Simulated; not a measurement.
## Na2HgO2: settings compared

Launch command:

```bash
dft run input.yaml --threads 1 --pin off --max-ram 2560MiB --backend cpu --events-out ev --progress --plain --runs-dir out
```

Input:

```yaml
crystal:
  lattice:
    - [0.0, 3.444732, 0.0]
    - [3.444732, 0.0, 0.0]
    - [1.722366, 1.722366, -6.711828]
  atoms:
    - { symbol: Na, position: [0.325, 0.325, 0.35] }
    - { symbol: Na, position: [0.675, 0.675, 0.65] }
    - { symbol: O, position: [0.148, 0.148, 0.704] }
    - { symbol: O, position: [0.852, 0.852, 0.296] }
    - { symbol: Hg, position: [0.0, 0.0, 0.0] }
  symmetry: { tolerance: 0.0003 }
kpoints:
  mp_grid: { grid: [5, 5, 5], shift: [0, 0, 0] }
magnetization:
  spin_polarized: false
scf:
  occupations: { method: fermi_dirac }
hamiltonian:
  pseudopotentials: { kind: paw }
  xc: r2scan
basis:
  ecutwfc: 500
output:
  forces: true
  stress: true
  eigenvalues: true
```

Origin of the cell: a database entry, scaled a little.

The smearing width isn't typed, so it takes its default of 0.1 eV.

Output of this run (shortened):

```
SCF iter   1: F=—  HF=-17942.978179 eV  Δρ=9.24e-3  dr2=5.23e-2  dr2_τ=1.17e-1
SCF iter   2: F=—  HF=-17943.029872 eV  Δρ=4.26e-3  dr2=6.94e-3  dr2_τ=1.79e-3
SCF iter   3: F=—  HF=-17943.029753 eV  Δρ=1.27e-3  dr2=1.25e-3  dr2_τ=1.34e-4
SCF iter   4: F=—  HF=-17943.029677 eV  Δρ=5.43e-4  dr2=1.57e-4  dr2_τ=3.24e-5
SCF iter   5: F=—  HF=-17943.029665 eV  Δρ=1.05e-4  dr2=7.01e-6  dr2_τ=8.45e-7
SCF iter   6: F=—  HF=-17943.029674 eV  Δρ=3.00e-5  dr2=6.38e-7  dr2_τ=1.20e-7
SCF iter   7: F=-17943.029675 eV  HF=-17943.029675 eV  Δρ=7.14e-6  dr2=3.39e-8  dr2_τ=3.36e-9
SCF 1 converged in 7 iterations: F = -17943.029675 eV  dr2 = 3.39e-8
SCF converged after 7 iterations
Free energy (F): -17943.029675 eV
Harris-Foulkes:  -17943.029675 eV  (|F-HF|=2.29e-8)
Internal energy: -17943.029669 eV  (E = F + TS)
E sigma→0 (E₀):  -17943.029672 eV
Entropy (-TS):   -0.000006 eV (-0.001 meV/atom)
Fermi energy:    6.988383 eV
--- Per-component energies (eV) ---
  E_band       = -960.824151
  E_kinetic    = 1195.635860
  E_local      = -6135.813996  (includes V_loc(G=0)·N_el)
  E_nonlocal   = 400.114904
  E_hartree    = 2392.552984
  E_xc         = -429.201496
  E_vxc        = -613.516834  (∫ρ·V_xc dr)
  E_paw        = -10824.522110  (= ΣΔE_a)
  E_vpaw       = -636.645380  (= ΣTr[D̂ρ^β])
  E_aug_tail   = 0.002298  (compensation charges beyond the density's cutoff)
  E_vtau       = 44.293303  (kinetic-family band-sum trace: ∫τ·v_τ [+ j·A + Jᵃ·Aᵃ] dr)
  E_ewald      = -4541.532769
  E_core_change = -0.265344  (= ΣΔE_core)
  E_smearing   = -0.000006  (= −TS)
  Σ components = -17943.029675   (vs F -17943.029675, Δ=0.00e0)
--- Forces (eV/Å), atoms counted from 1 ---
  atom   1  Na     0.000000     0.000000    -0.117045
  atom   2  Na     0.000000     0.000000     0.117045
  atom   3  O      0.000000    -0.000000    -0.095248
  atom   4  O      0.000000    -0.000000     0.095248
  atom   5  Hg     0.000000     0.000000     0.000000
  max |Σ_I F_I| component: 1.73e-18 eV/Å
--- Stress (GPa, compression-positive) ---
       -1.730122       0.000000       0.000000
        0.000000      -1.730122       0.000000
        0.000000       0.000000      -2.781721
  P = ⅓ Tr σ = -2.0807 GPa (-20.807 kbar)
```

The same input was run again with these changes:

1. `scf.eigensolver.kind` default → davidson; `kpoints.mp_grid.shift` [0, 0, 0] → [0.5, 0.5, 0.5]
2. `basis.ecutwfc` 500 → "550 eV"; `scf.occupations.method` fermi_dirac → cold; `scf.occupations.width` default → 0.05; `hamiltonian.xc` r2scan → lda
3. `kpoints.mp_grid.grid` [5, 5, 5] → [4, 4, 4]; `scf.occupations.method` fermi_dirac → tetrahedron_uncorrected; `basis.ecutwfc` 500 → "300 eV"
4. `kpoints.mp_grid.shift` [0, 0, 0] → [0.5, 0.5, 0.5]

```json
{"run": "base", "end": "converged", "SCF iterations": "7", "P (GPa)": "-2.08", "max force component (eV/Å)": "0.117", "moment (μB)": "–", "ΔE(σ→0) (meV/atom)": "0"}
{"run": "1", "end": "converged", "SCF iterations": "7", "P (GPa)": "-2.04", "max force component (eV/Å)": "0.117", "moment (μB)": "–", "ΔE(σ→0) (meV/atom)": "0.45"}
{"run": "2", "end": "converged", "SCF iterations": "7", "P (GPa)": "-5.37", "max force component (eV/Å)": "0.410", "moment (μB)": "–", "ΔE(σ→0) (meV/atom)": "–"}
{"run": "3", "end": "converged", "SCF iterations": "7", "P (GPa)": "-2.29", "max force component (eV/Å)": "0.178", "moment (μB)": "–", "ΔE(σ→0) (meV/atom)": "208.08"}
{"run": "4", "end": "converged", "SCF iterations": "7", "P (GPa)": "-2.04", "max force component (eV/Å)": "0.117", "moment (μB)": "–", "ΔE(σ→0) (meV/atom)": "0.45"}
```

Energies are compared only where functional, datasets, charge and starting cell are the same.

Not properties of the system: run 3 (too coarse or loose: `kpoints.mp_grid.grid` = [4, 4, 4], `basis.ecutwfc` = "300 eV").

Caveats of the base run: no spin-orbit coupling, though heavy elements are present.

Run 1: the k mesh keeps only part of the crystal's symmetry.
Run 3: the cutoff lies below the datasets' advice.
Run 4: the k mesh keeps only part of the crystal's symmetry.

The base run ran for 3.4 s on 1 thread of Intel(R) Xeon(R) 6975P-C (Granite Rapids), with other jobs on the host, peak memory 0.67 GiB, from the program's own first density.
